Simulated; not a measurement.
# Bi2Te2S: a trial structure relaxed, part 3 of 4

Where does Bi2Te2S go from the start given, structure reported for this formula (R-3m, No. 166)?

DFT PBE, scalar-relativistic, plane waves, PAW.

### 4 Full relaxation

File input.yaml:

```yaml
crystal:
  lattice:
    - [2.1504429065, 1.2415587909, 10.4509382725]
    - [-2.1504429065, 1.2415587909, 10.4509382725]
    - [0.0, -2.4831175819, 10.4509382725]
  atoms:
    - { symbol: Bi, position: [0.6111104055, 0.6111104055, 0.6111104055] }
    - { symbol: Bi, position: [0.3888895945, 0.3888895945, 0.3888895945] }
    - { symbol: Te, position: [0.2210092192, 0.2210092192, 0.2210092192] }
    - { symbol: Te, position: [0.7789907808, 0.7789907808, 0.7789907808] }
    - { symbol: S, position: [0.0, 0.0, 0.0] }
basis:
  ecutwfc: 420
kpoints:
  mp_grid: { grid: [12, 12, 12] }
hamiltonian:
  xc: pbe
scf:
  occupations: { method: gaussian, width: 0.02 }
output:
  forces: true
  stress: true
  eigenvalues: true
relax:
  adjacent_minimum: "off"
  f_tol: 0.01
  max_steps: 80
  cell: { stress_tol: 0.05 }
```

On the command line:

```console
$ dft run input.yaml --threads 1 --pin off --max-ram 2560MiB --backend cpu --events-out ev --progress --plain --runs-dir out
```

Log:

```text
Warning: RAYON_NUM_THREADS=1 ignored (pool sized by the plan → 1); use --threads N
basis.fft_grid_basis auto: the FFT boxes are laid along the combinations [[1, 0, -1], [0, 1, -1], [0, 0, 1]] of the cell's own vectors, 4.301, 4.301 and 10.742 Å long. The dense box has 30×30×72 points. Along the cell's own vectors, as sized, it would have 72×72×72, 5.76 times as many. Of the 12 symmetry operations that the crystal satisfies within crystal.symmetry.tolerance (time reversal apart; of a slab, those that keep its plane) the dense box along the cell's own vectors carries 12, and the one as laid loses 8 of those. basis.fft_grid_basis: typed keeps the cell's own vectors: state it where this run's energies or levels are differenced outside the engine with another run's, or held beside a run that keeps those vectors.
Engine: dft, aarch64-unknown-linux-gnu
Pseudopotentials: kind: paw
Pseudopotential: Bi, paw, valence charge 15, recommended cutoff 420 eV (normal), Bi.paw
Pseudopotential: Te, paw, valence charge 16, recommended cutoff 420 eV (normal), Te.paw
Pseudopotential: S, paw, valence charge 6, recommended cutoff 420 eV (normal), S.paw
Functional definition: PBE
  parameter kappa = 0.804
  parameter beta = 0.06672455060314922
  exchange = pbe_x(kappa = kappa, mu = beta*pi^2/3)
  correlation = pbe_c(beta = beta)
Crystal: 5 atoms, lattice volume = 167.418 Å³
Basis set: ecut = 420 eV, 3251 PW (Γ), FFT grids on a1−a3, a2−a3, a3, exchange–correlation on 60×60×144 points (8 copies of the dense FFT grid, shifted against one another)
Bands: 41, of which v1, the nominal top of the filled ones, is band 34 counted from 1 (33 counted from 0)
Symmetry: 12 space group operations
Space group: R-3m (ITA 166), of the structure as read, at distance tolerance 5.5e-5 Å
k-points: 189 of 1728
Non-local potential: Bi, projectors of the file, l = 0: 2, l = 1: 2, l = 2: 2, l = 3: 2
Non-local potential: Te, projectors of the file, l = 0: 2, l = 1: 2, l = 2: 2, l = 3: 2
Non-local potential: S, projectors of the file, l = 0: 2, l = 1: 2, l = 2: 2
PAW form: soft (Blöchl's): semilocal exchange-correlation on the pseudo side does not see the compensation charge
PAW one-centre angular grid: Bi, 590 points (default); XC on 64 Gauss nodes
PAW one-centre angular grid: Te, 590 points (default); XC on 64 Gauss nodes
PAW one-centre angular grid: S, 110 points (default); XC on 64 Gauss nodes
Initial density: superposition of atomic densities (neutral atoms: chi_scale 0, normalization atom), corrected by the library's trained network
Initial wavefunctions: pseudopotential atomic-orbital guess
Functional: x = pbe(κ = 0.804, μ = 0.2195149727645171), c = pbe(β = 0.06672455060314922)
SCF iter   1: F=—  HF=-39656.548743 eV  |F-HF|=—  |Δ(HF+E_count)|=         —  Δρ=1.23e-3  dr2=4.03e-3  ethr=1.77e-3  ⟨swp⟩=9.1  Hψ=34923  notcnv=0
preconditioner: auto → Resta (q_TF=auto, 2.348 Å⁻¹)  ε∞=4.4  [insulator: Δε(μ)=0.508 eV  Ē_g=8.263 eV  σ=0.020 eV  W_gap=1.00  n_scr=42 (ndim 8)  ℏωp=15.2 eV  f_vac=0.038  D(μ)=0.00/eV (n_scr^D=0)  ε∞_Penn≈4.4]
SCF iter   2: F=—  HF=-39656.545987 eV  |F-HF|=—  |Δ(HF+E_count)|=   2.76e-3  Δρ=6.08e-4  dr2=5.39e-4  ethr=5.93e-6  ⟨swp⟩=2.8  Hψ=17355  notcnv=0  defer=249
SCF iter   3: F=—  HF=-39656.546332 eV  |F-HF|=—  |Δ(HF+E_count)|=   3.45e-4  Δρ=3.33e-4  dr2=1.73e-4  ethr=7.92e-7  ⟨swp⟩=2.9  Hψ=11796  notcnv=0  defer=249
SCF iter   4: F=—  HF=-39656.546561 eV  |F-HF|=—  |Δ(HF+E_count)|=   2.29e-4  Δρ=1.04e-4  dr2=8.14e-5  ethr=2.55e-7  ⟨swp⟩=2.0  Hψ=10103  notcnv=0  defer=249
SCF iter   5: F=—  HF=-39656.546574 eV  |F-HF|=—  |Δ(HF+E_count)|=   1.25e-5  Δρ=4.00e-5  dr2=7.72e-6  ethr=1.20e-7  ⟨swp⟩=2.0  Hψ=8738  notcnv=0  defer=249
SCF iter   6: F=—  HF=-39656.546578 eV  |F-HF|=—  |Δ(HF+E_count)|=   4.47e-6  Δρ=1.47e-5  dr2=5.91e-7  ethr=1.13e-8  ⟨swp⟩=2.0  Hψ=9303  notcnv=0  defer=249
SCF iter   7: F=-39656.546579 eV  HF=-39656.546579 eV  |F-HF|=2.76e-8  |Δ(HF+E_count)|=   5.91e-7  Δρ=4.97e-6  dr2=6.67e-8  ethr=1.47e-10  ⟨swp⟩=9.3  Hψ=42394  notcnv=0
SCF 1 converged in 7 iterations: F = -39656.546579 eV  dr2 = 6.67e-8
relax step   1: F+E_penalty+E_count = -39656.54657870 eV  Δ(F+E_penalty+E_count) = +0.000e0 eV  max|allowed force component| = 2.940e-2 eV/Å  Δτ_max = 0.0000 Å  P = +0.146 GPa  Ω = 167.418 Å³  (7 SCF iters, dr2 threshold 1.00e-7 eV, accepted)
Crystal: 5 atoms, lattice volume = 168.055 Å³
Initial density: handed on by an earlier stage of this run
Initial wavefunctions: those handed on with the density
iter 1 solved again at ethr=2.13e-7 eV; its pass at ethr=3.10e-3 eV (dr2=1.45e-4 eV) is discarded
SCF iter   1: F=—  HF=-39656.546887 eV  |F-HF|=—  |Δ(HF+E_count)|=         —  Δρ=1.94e-4  dr2=9.71e-5  ethr=2.13e-7  ⟨swp⟩=3.0  Hψ=42551  notcnv=0
preconditioner: auto → Resta (q_TF=auto, 2.346 Å⁻¹)  ε∞=4.4  [insulator: Δε(μ)=0.539 eV  Ē_g=8.240 eV  σ=0.020 eV  W_gap=1.00  n_scr=42 (ndim 8)  ℏωp=15.2 eV  f_vac=0.040  D(μ)=0.00/eV (n_scr^D=0)  ε∞_Penn≈4.4]
SCF iter   2: F=—  HF=-39656.546880 eV  |F-HF|=—  |Δ(HF+E_count)|=   7.02e-6  Δρ=1.16e-4  dr2=3.55e-5  ethr=1.43e-7  ⟨swp⟩=1.0  Hψ=7749  notcnv=0
SCF iter   3: F=—  HF=-39656.546879 eV  |F-HF|=—  |Δ(HF+E_count)|=   9.33e-7  Δρ=5.22e-5  dr2=3.07e-5  ethr=5.22e-8  ⟨swp⟩=2.0  Hψ=9898  notcnv=0
SCF iter   4: F=—  HF=-39656.546876 eV  |F-HF|=—  |Δ(HF+E_count)|=   2.58e-6  Δρ=1.70e-5  dr2=6.21e-7  ethr=4.52e-8  ⟨swp⟩=1.1  Hψ=7778  notcnv=0
SCF iter   5: F=-39656.546877 eV  HF=-39656.546877 eV  |F-HF|=3.77e-8  |Δ(HF+E_count)|=   3.79e-7  Δρ=5.36e-6  dr2=6.02e-8  ethr=2.63e-10  ⟨swp⟩=6.6  Hψ=34033  notcnv=0
SCF 2 converged in 5 iterations: F = -39656.546877 eV  dr2 = 6.02e-8
relax step   2: F+E_penalty+E_count = -39656.54687686 eV  Δ(F+E_penalty+E_count) = -2.982e-4 eV  max|allowed force component| = 3.765e-2 eV/Å  Δτ_max = 0.0034 Å  P = -0.083 GPa  Ω = 168.055 Å³  energy of the carried Pulay correction = -9.637e-5 eV  (5 SCF iters, dr2 threshold 1.79e-7 eV, accepted)
Crystal: 5 atoms, lattice volume = 168.616 Å³
Basis set: ecut = 420 eV, 3269 PW (Γ), FFT grids on a1−a3, a2−a3, a3, exchange–correlation on 60×60×144 points (8 copies of the dense FFT grid, shifted against one another)
iter 1 solved again at ethr=8.06e-7 eV; its pass at ethr=3.10e-3 eV (dr2=5.48e-4 eV) is discarded
SCF iter   1: F=—  HF=-39656.547311 eV  |F-HF|=—  |Δ(HF+E_count)|=         —  Δρ=4.74e-4  dr2=5.60e-4  ethr=8.06e-7  ⟨swp⟩=2.7  Hψ=39517  notcnv=0
preconditioner: auto → Resta (q_TF=auto, 2.345 Å⁻¹)  ε∞=4.4  [insulator: Δε(μ)=0.557 eV  Ē_g=8.243 eV  σ=0.020 eV  W_gap=1.00  n_scr=42 (ndim 8)  ℏωp=15.1 eV  f_vac=0.046  D(μ)=0.00/eV (n_scr^D=0)  ε∞_Penn≈4.4]
SCF iter   2: F=—  HF=-39656.547278 eV  |F-HF|=—  |Δ(HF+E_count)|=   3.31e-5  Δρ=2.42e-4  dr2=1.04e-4  ethr=8.06e-7  ⟨swp⟩=1.8  Hψ=8199  notcnv=0
SCF iter   3: F=—  HF=-39656.547274 eV  |F-HF|=—  |Δ(HF+E_count)|=   3.23e-6  Δρ=1.47e-4  dr2=4.18e-5  ethr=1.52e-7  ⟨swp⟩=2.1  Hψ=9970  notcnv=0
SCF iter   4: F=—  HF=-39656.547258 eV  |F-HF|=—  |Δ(HF+E_count)|=   1.62e-5  Δρ=1.78e-5  dr2=8.65e-7  ethr=6.15e-8  ⟨swp⟩=2.0  Hψ=10007  notcnv=0
SCF iter   5: F=-39656.547259 eV  HF=-39656.547258 eV  |F-HF|=3.47e-8  |Δ(HF+E_count)|=   2.99e-7  Δρ=6.78e-6  dr2=5.72e-8  ethr=1.30e-10  ⟨swp⟩=4.9  Hψ=38213  notcnv=0
SCF 3 converged in 5 iterations: F = -39656.547259 eV  dr2 = 5.72e-8
relax step   3: F+E_penalty+E_count = -39656.54725852 eV  Δ(F+E_penalty+E_count) = -3.817e-4 eV  max|allowed force component| = 1.454e-2 eV/Å  Δτ_max = 0.0167 Å  P = -0.038 GPa  Ω = 168.616 Å³  energy of the carried Pulay correction = -1.807e-4 eV  (5 SCF iters, dr2 threshold 8.86e-8 eV, accepted)
Crystal: 5 atoms, lattice volume = 169.285 Å³
Basis set: ecut = 420 eV, 3275 PW (Γ), FFT grids on a1−a3, a2−a3, a3, exchange–correlation on 60×60×144 points (8 copies of the dense FFT grid, shifted against one another)
iter 1 solved again at ethr=1.15e-6 eV; its pass at ethr=3.10e-3 eV (dr2=7.84e-4 eV) is discarded
SCF iter   1: F=—  HF=-39656.547553 eV  |F-HF|=—  |Δ(HF+E_count)|=         —  Δρ=5.14e-4  dr2=8.13e-4  ethr=1.15e-6  ⟨swp⟩=3.0  Hψ=42601  notcnv=0
preconditioner: auto → Resta (q_TF=auto, 2.344 Å⁻¹)  ε∞=4.4  [insulator: Δε(μ)=0.589 eV  Ē_g=8.246 eV  σ=0.020 eV  W_gap=1.00  n_scr=42 (ndim 8)  ℏωp=15.1 eV  f_vac=0.050  D(μ)=0.00/eV (n_scr^D=0)  ε∞_Penn≈4.4]
SCF iter   2: F=—  HF=-39656.547506 eV  |F-HF|=—  |Δ(HF+E_count)|=   4.73e-5  Δρ=2.62e-4  dr2=1.40e-4  ethr=1.15e-6  ⟨swp⟩=1.9  Hψ=8213  notcnv=0
SCF iter   3: F=—  HF=-39656.547502 eV  |F-HF|=—  |Δ(HF+E_count)|=   3.92e-6  Δρ=1.61e-4  dr2=5.14e-5  ethr=2.06e-7  ⟨swp⟩=1.7  Hψ=8498  notcnv=0
SCF iter   4: F=—  HF=-39656.547480 eV  |F-HF|=—  |Δ(HF+E_count)|=   2.27e-5  Δρ=2.16e-5  dr2=9.62e-7  ethr=7.55e-8  ⟨swp⟩=2.0  Hψ=9021  notcnv=0
SCF iter   5: F=—  HF=-39656.547476 eV  |F-HF|=—  |Δ(HF+E_count)|=   3.36e-6  Δρ=7.78e-6  dr2=7.40e-8  ethr=1.41e-9  ⟨swp⟩=2.0  Hψ=10998  notcnv=0
SCF iter   6: F=-39656.547476 eV  HF=-39656.547476 eV  |F-HF|=2.12e-9  |Δ(HF+E_count)|=   5.36e-8  Δρ=1.59e-6  dr2=6.61e-9  ethr=1.94e-11  ⟨swp⟩=6.2  Hψ=33934  notcnv=0
SCF 4 converged in 6 iterations: F = -39656.547476 eV  dr2 = 6.61e-9
relax step   4: F+E_penalty+E_count = -39656.54747624 eV  Δ(F+E_penalty+E_count) = -2.177e-4 eV  max|allowed force component| = 3.335e-3 eV/Å  Δτ_max = 0.0182 Å  P = +0.010 GPa  Ω = 169.285 Å³  energy of the carried Pulay correction = -2.812e-4 eV  (6 SCF iters, dr2 threshold 1.32e-8 eV, accepted)
Crystal: 5 atoms, lattice volume = 169.835 Å³
Basis set: ecut = 420 eV, 3287 PW (Γ), FFT grids on a1−a3, a2−a3, a3, exchange–correlation on 60×60×144 points (8 copies of the dense FFT grid, shifted against one another)
iter 1 solved again at ethr=5.43e-7 eV; its pass at ethr=3.10e-3 eV (dr2=3.69e-4 eV) is discarded
SCF iter   1: F=—  HF=-39656.547538 eV  |F-HF|=—  |Δ(HF+E_count)|=         —  Δρ=3.48e-4  dr2=3.73e-4  ethr=5.43e-7  ⟨swp⟩=3.0  Hψ=42615  notcnv=0
preconditioner: auto → Resta (q_TF=auto, 2.342 Å⁻¹)  ε∞=4.3  [insulator: Δε(μ)=0.618 eV  Ē_g=8.245 eV  σ=0.020 eV  W_gap=1.00  n_scr=42 (ndim 8)  ℏωp=15.1 eV  f_vac=0.055  D(μ)=0.00/eV (n_scr^D=0)  ε∞_Penn≈4.3]
SCF iter   2: F=—  HF=-39656.547516 eV  |F-HF|=—  |Δ(HF+E_count)|=   2.18e-5  Δρ=1.79e-4  dr2=6.53e-5  ethr=5.43e-7  ⟨swp⟩=1.8  Hψ=8198  notcnv=0
SCF iter   3: F=—  HF=-39656.547493 eV  |F-HF|=—  |Δ(HF+E_count)|=   2.29e-5  Δρ=1.09e-4  dr2=2.65e-5  ethr=9.61e-8  ⟨swp⟩=1.6  Hψ=8220  notcnv=0
SCF iter   4: F=—  HF=-39656.547496 eV  |F-HF|=—  |Δ(HF+E_count)|=   2.50e-6  Δρ=1.59e-5  dr2=5.83e-7  ethr=3.90e-8  ⟨swp⟩=2.0  Hψ=8956  notcnv=0
SCF iter   5: F=—  HF=-39656.547493 eV  |F-HF|=—  |Δ(HF+E_count)|=   2.43e-6  Δρ=6.06e-6  dr2=5.24e-8  ethr=8.57e-10  ⟨swp⟩=2.0  Hψ=10850  notcnv=0
SCF iter   6: F=-39656.547493 eV  HF=-39656.547493 eV  |F-HF|=1.62e-9  |Δ(HF+E_count)|=   3.47e-8  Δρ=1.30e-6  dr2=4.94e-9  ethr=1.00e-11  ⟨swp⟩=5.6  Hψ=31803  notcnv=0
SCF 5 converged in 6 iterations: F = -39656.547493 eV  dr2 = 4.94e-9
relax step   5: F+E_penalty+E_count = -39656.54749349 eV  Δ(F+E_penalty+E_count) = -1.726e-5 eV  max|allowed force component| = 3.455e-3 eV/Å  Δτ_max = 0.0118 Å  P = +0.010 GPa  Ω = 169.835 Å³  energy of the carried Pulay correction = -3.634e-4 eV  (6 SCF iters, dr2 threshold 6.82e-9 eV, accepted)
Basis set: ecut = 420 eV, 3287 PW (Γ), FFT grids on a1−a3, a2−a3, a3, exchange–correlation on 60×60×150 points (8 copies of the dense FFT grid, shifted against one another)
Initial wavefunctions: pseudopotential atomic-orbital guess (no wavefunctions were taken with the density)
iter 1 solved again at ethr=4.14e-7 eV; its pass at ethr=3.10e-3 eV (dr2=2.82e-4 eV) is discarded
SCF iter   1: F=—  HF=-39656.546971 eV  |F-HF|=—  |Δ(HF+E_count)|=         —  Δρ=1.37e-4  dr2=8.68e-7  ethr=4.14e-7  ⟨swp⟩=3.8  Hψ=56602  notcnv=0
preconditioner: auto → Resta (q_TF=auto, 2.342 Å⁻¹)  ε∞=4.3  [insulator: Δε(μ)=0.619 eV  Ē_g=8.245 eV  σ=0.020 eV  W_gap=1.00  n_scr=42 (ndim 8)  ℏωp=15.1 eV  f_vac=0.054  D(μ)=0.00/eV (n_scr^D=0)  ε∞_Penn≈4.3]
SCF iter   2: F=—  HF=-39656.547601 eV  |F-HF|=—  |Δ(HF+E_count)|=   6.30e-4  Δρ=6.93e-5  dr2=2.55e-7  ethr=1.28e-9  ⟨swp⟩=2.9  Hψ=14690  notcnv=0
SCF iter   3: F=—  HF=-39656.547838 eV  |F-HF|=—  |Δ(HF+E_count)|=   2.37e-4  Δρ=1.71e-5  dr2=1.53e-7  ethr=3.75e-10  ⟨swp⟩=2.5  Hψ=10387  notcnv=0
SCF iter   4: F=—  HF=-39656.547853 eV  |F-HF|=—  |Δ(HF+E_count)|=   1.44e-5  Δρ=2.55e-6  dr2=1.97e-9  ethr=2.26e-10  ⟨swp⟩=2.0  Hψ=9372  notcnv=0
SCF iter   5: F=—  HF=-39656.547853 eV  |F-HF|=—  |Δ(HF+E_count)|=   3.15e-7  Δρ=3.38e-7  dr2=3.45e-10  ethr=2.90e-12  ⟨swp⟩=2.0  Hψ=12274  notcnv=0
SCF iter   6: F=—  HF=-39656.547853 eV  |F-HF|=—  |Δ(HF+E_count)|=   1.32e-9  Δρ=1.35e-7  dr2=8.90e-11  ethr=1.00e-12  ⟨swp⟩=2.0  Hψ=9791  notcnv=0
SCF iter   7: F=-39656.547853 eV  HF=-39656.547853 eV  |F-HF|=2.18e-11  |Δ(HF+E_count)|=  2.18e-10  Δρ=5.30e-8  dr2=1.29e-11  ethr=1.00e-12  ⟨swp⟩=5.0  Hψ=27313  notcnv=0
SCF 6 converged in 7 iterations: F = -39656.547853 eV  dr2 = 1.29e-11
relax step   6: F+E_penalty+E_count = -39656.54785302 eV  Δ(F+E_penalty+E_count) = -3.595e-4 eV  max|allowed force component| = 3.420e-3 eV/Å  Δτ_max = 0.0000 Å  P = +0.009 GPa  Ω = 169.835 Å³  stress off target by 2.27e-2 GPa  SCF on the basis re-selected at this cell (its energy is not comparable with the rows above)  (7 SCF iters)
basis re-selected at this cell: Δ(F+E_penalty+E_count) = -3.595e-4 eV, ΔP = -0.001 GPa vs the last step (what re-selecting the basis moved, of the pressure what is left beyond the Pulay correction that the steps carried, after the strain that the cell walked since its last selection, with what the two solves' SCF thresholds leave and, on support functions, any second-order correction that the steps lacked; it is no measure of the basis error at this ecutwfc). The dense FFT grid was sized anew with the basis: this SCF ran on 30×30×75 points, the steps before it on 30×30×72, so part of this shift can come from that change (see relax.cell in the input reference). This SCF's stress stands 2.27e-2 GPa from its target on what of the cell is left free (relax.cell.stress_tol is 5.00e-2 GPa) and its largest allowed force component is 3.42e-3 eV/Å (relax.f_tol is 1.00e-2 eV/Å): within both
SCF converged after 7 iterations
Free energy (F): -39656.547853 eV
Harris-Foulkes:  -39656.547853 eV  (|F-HF|=2.18e-11)
Internal energy: -39656.547853 eV  (E = F + TS)
E sigma→0 (E₀):  -39656.547853 eV
Fermi energy:    7.640959 eV
--- Per-component energies (eV) ---
  E_band       = -818.999352
  E_kinetic    = 1067.079312
  E_local      = -6395.372355  (includes V_loc(G=0)·N_el)
  E_nonlocal   = 531.184350
  E_hartree    = 2948.968297
  E_xc         = -648.065974
  E_vxc        = -583.384695  (∫ρ·V_xc dr)
  E_paw        = -31250.287389  (= ΣΔE_a)
  E_vpaw       = -1336.441455  (= ΣTr[D̂ρ^β])
  E_aug_tail   = -0.001233  (compensation charges beyond the density's cutoff)
  E_ewald      = -5910.052862
  E_smearing   = -0.000000  (= −TS)
  E_closure    = 0.000000  (closes the sum)
  Σ components = -39656.547853   (vs F -39656.547853, Δ=0.00e0)
--- Forces (eV/Å), atoms counted from 1 ---
  atom   1  Bi     0.00000000    -0.00000000     0.00150850
  atom   2  Bi     0.00000000     0.00000000    -0.00150850
  atom   3  Te     0.00000000     0.00000000    -0.00341956
  atom   4  Te     0.00000000    -0.00000000     0.00341956
  atom   5  S      0.00000000     0.00000000     0.00000000
  max |Σ_I F_I| component: 4.34e-19 eV/Å
--- Stress (GPa, compression-positive) ---
        0.002869       0.000000       0.000000
        0.000000       0.002869      -0.000000
        0.000000      -0.000000       0.022690
  P = ⅓ Tr σ = 0.0095 GPa (0.095 kbar)
--- Band table (eV; the first three rows and the last of 189) ---
  k-point 0: bands = ["-28.7279", "-28.7279", "-28.7277", "-28.7277", "-28.7211", "-28.7211", "-28.7208", "-28.7208", "-28.7176", "-28.7174", "-15.3951", "-15.3951", "-15.3930", "-15.3930", "-15.3867", "-15.3852", "-15.3823", "-15.3823", "-15.3762", "-15.3762", "-5.9467", "-4.8418", "-3.8535", "-1.1643", "-0.6164", "5.4431", "5.4431", "5.6834", "5.7423", "6.5531", "6.5531", "6.8882", "6.8882", "7.3314", "7.9505", "8.9162", "8.9162", "9.7122", "10.1174", "10.1174", "13.5086"]
  k-point 1: bands = ["-28.7279", "-28.7278", "-28.7277", "-28.7276", "-28.7211", "-28.7211", "-28.7209", "-28.7208", "-28.7175", "-28.7173", "-15.3956", "-15.3940", "-15.3932", "-15.3918", "-15.3862", "-15.3850", "-15.3828", "-15.3827", "-15.3768", "-15.3762", "-5.8894", "-4.7840", "-3.8205", "-1.1915", "-0.6951", "5.0245", "5.3232", "5.4426", "5.9630", "6.3814", "6.5308", "6.5319", "6.7802", "7.2235", "8.4734", "9.0897", "9.1364", "9.8401", "10.0940", "10.1621", "13.3760"]
  k-point 2: bands = ["-28.7279", "-28.7277", "-28.7275", "-28.7273", "-28.7212", "-28.7211", "-28.7209", "-28.7208", "-28.7174", "-28.7172", "-15.3972", "-15.3940", "-15.3909", "-15.3887", "-15.3864", "-15.3849", "-15.3835", "-15.3817", "-15.3781", "-15.3761", "-5.7206", "-4.6140", "-3.7292", "-1.2956", "-0.9161", "4.4521", "4.9304", "5.0506", "5.3467", "6.2945", "6.4060", "6.6321", "6.7034", "6.8328", "8.8477", "9.4293", "9.5538", "9.9302", "10.3007", "10.5801", "12.6873"]
  k-point 188: bands = ["-28.7279", "-28.7279", "-28.7277", "-28.7277", "-28.7211", "-28.7211", "-28.7208", "-28.7208", "-28.7176", "-28.7174", "-15.3951", "-15.3951", "-15.3930", "-15.3930", "-15.3867", "-15.3852", "-15.3824", "-15.3824", "-15.3762", "-15.3762", "-5.9353", "-4.9051", "-3.7484", "-1.4200", "-0.3914", "5.3118", "5.4425", "5.4425", "6.3717", "6.6103", "6.6103", "6.7823", "6.8080", "6.8080", "8.3222", "9.0291", "9.0291", "9.6237", "9.9963", "9.9963", "13.5977"]
--- Relaxed structure (5 steps of the walk, 5 accepted, 1 SCFs on fresh bases) ---
  F+E_penalty+E_count = -39656.54785302 eV   max|allowed force component| = 3.420e-3 eV/Å   (the final SCF, on the basis selected at the relaxed cell)
  cell:  # Å, volume = 169.8350 Å³
    - [2.1484754099063696, 1.2404228562397956, 10.621253809727467]
    - [-2.1484754099063696, 1.2404228562397956, 10.621253809727467]
    - [-6.204237088038681e-34, -2.4808457125304066, 10.62125380972153]
  atoms:
    - { symbol: Bi, position: [0.6117719805401552, 0.6117719805401552, 0.6117719805401554] }
    - { symbol: Bi, position: [0.38822801945984475, 0.38822801945984475, 0.38822801945984475] }
    - { symbol: Te, position: [0.22239199542072657, 0.22239199542072657, 0.22239199542072655] }
    - { symbol: Te, position: [0.7776080045792734, 0.7776080045792734, 0.7776080045792734] }
    - { symbol: S, position: [-7.746076007940762e-20, -7.746076007940759e-20, -7.746076007702185e-20] }
```

Run time: 5.8 min. Hardware: 1 thread of Arm Neoverse V2, shared host; peak memory 1.1 GiB.

The steps of the relaxation:

| step | energy from step 1 (eV/cell) | largest force component (eV/Å) | pressure (GPa) | volume (Å³) |
| --- | --- | --- | --- | --- |
| 1 | 0.0000 | 0.0294 | 0.15 | 167.42 |
| 2 | -0.0003 | 0.0377 | -0.08 | 168.06 |
| 3 | -0.0007 | 0.0145 | -0.04 | 168.62 |
| 4 | -0.0009 | 0.0033 | 0.01 | 169.29 |
| 5 | -0.0009 | 0.0035 | 0.01 | 169.83 |
| 6 | -0.0013 | 0.0034 | 0.01 | 169.83 |

Step 1 is the start. Step 6 repeats the geometry before it on a plane-wave basis chosen anew for that cell, so its energy need not be comparable with the rows above.

Lengths and angles in the start's conventional setting:

|  | before | after | change |
| --- | --- | --- | --- |
| a (Å) | 4.301 | 4.297 | -0.1 % |
| b (Å) | 4.301 | 4.297 | -0.1 % |
| c (Å) | 31.353 | 31.864 | +1.6 % |
| volume (Å³/atom) | 33.48 | 33.97 | +1.4 % |
| shortest distance (Å) | 3.033 | 3.035 | +0.1 % |
| space group (0.01 Å) | R-3m | R-3m | same |

Forces and stress were held to the start's 12 operations: a distortion of lower symmetry was not tested.

(Part 3 of 4 ends here.)
